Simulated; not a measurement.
SCF settings study, Ni

The cell (1 atom) is Ni as an experimental structure (space group Fm-3m). Source: COD entry 9012989, which need not be the ambient phase.

```
Ni
1.0
     0.00000    1.76800    1.76800
     1.76800    0.00000    1.76800
     1.76800    1.76800    0.00000
Ni
1
Direct
  0.00000 0.00000 0.00000
```

Site labels below count the atoms in this order, from 1.

All numbers below come from a development build ahead of 0.2.0, DFT, PBE, PAW, plane waves, scalar-relativistic.

```
Plane-wave cutoff : 420 eV
k-point mesh      : 15×15×15 (Γ-centred)
Occupations       : Fermi–Dirac smearing, 0.05 eV
Spin              : off
```

The starting density is a sum of atomic densities corrected by a trained network, so it is already close to self-consistency.

Spin is off, though the compound may be magnetic.

Launched as:
```sh
dft run input.yaml --threads 2 --pin off --max-ram 5120MiB --backend cpu --events-out ev --progress --plain --runs-dir out
```

Machine: 2 threads of Intel(R) Xeon(R) 6975P-C (Granite Rapids) (shared host).

Each row changes the named settings. The search for lower states is off throughout, and rows that name a mixer don't switch to direct minimisation unless they say so. “A, then B” is a new run with the settings A changed by B. Counts include iterations that the program adds to test a close or to solve more bands, and some failed runs stop two short of their limit.

```tsv
settings	iteration limit	outcome	wall time (s)	result against the default run
default SCF settings	default	converged in 6 iterations	0.56	reference
fixed occupations	80	converged in 6 iterations	0.61	free energy shifted by +208 meV/atom, zero-width estimate shifted by +194 meV/atom, but the bands overlap, so whole fillings don't suit this cell, pressure 0.0 GPa against -4.0
direct minimisation	150	converged in 4 iterations	0.74	the same free energy
one k-point (Gamma), no switch to direct minimisation	80	converged in 8 iterations	0.21	free energy shifted by -8819 meV/atom, pressure -49.1 GPa against -4.0
tetrahedron occupations	80	converged in 5 iterations	0.43	free energy shifted by +17.9 meV/atom, zero-width estimate shifted by +4.0 meV/atom, pressure -4.2 GPa against -4.0
linear mixing, β 0.5, no preconditioner	80	not converged after 80 iterations	4.4	cycles
linear mixing, β 0.5, no preconditioner, then β lowered to 0.125	80	converged in 28 iterations	0.78	the same free energy
linear mixing, β 0.5, no preconditioner, then mixing history raised to 8	80	converged in 6 iterations	0.42	the same free energy
linear mixing, β 0.5, no preconditioner, then a switch to direct minimisation allowed after 20 iterations, with a limit of 80	80	converged in 25 iterations	1.8	the same free energy
linear mixing, β 0.5, no preconditioner, then Kerker preconditioner added	80	converged in 8 iterations	0.47	the same free energy
linear mixing, β 0.7, no preconditioner	80	not converged after 80 iterations	5.7	cycles
linear mixing, β 0.7, no preconditioner, then a switch to direct minimisation allowed after 20 iterations, with a limit of 80	80	converged in 27 iterations	3	the same free energy
linear mixing, β 0.7, no preconditioner, then mixing history raised to 8	80	converged in 5 iterations	0.39	the same free energy
linear mixing, β 0.7, no preconditioner, then β lowered to 0.175	80	converged in 20 iterations	0.64	the same free energy
linear mixing, β 0.7, no preconditioner, then Kerker preconditioner added	80	not converged after 80 iterations	4.3	cycles
Anderson, β 1.0, history 12, no preconditioner	80	converged in 4 iterations	0.39	the same free energy
density-residual threshold 1e-3 eV	default	converged in 6 iterations	0.42	the same free energy, the program's other tests kept it going past the loose threshold
Anderson, β 0.02, history 8, no preconditioner	80	converged in 9 iterations	0.47	the same free energy
cold smearing, width 0.5 eV	80	converged in 6 iterations	0.41	free energy shifted by +17.0 meV/atom, zero-width estimate shifted by -4.2 meV/atom, pressure -4.8 GPa against -4.0
```

With the default settings (MSR1 mixing, preconditioner none) the run converges, with no gap on the k-mesh. At the default threshold and band count the same state takes 4 iterations at best (“direct minimisation”) and 28 at worst (“linear mixing, β 0.5, no preconditioner, then β lowered to 0.125”). 3 of 19 runs gave no result.
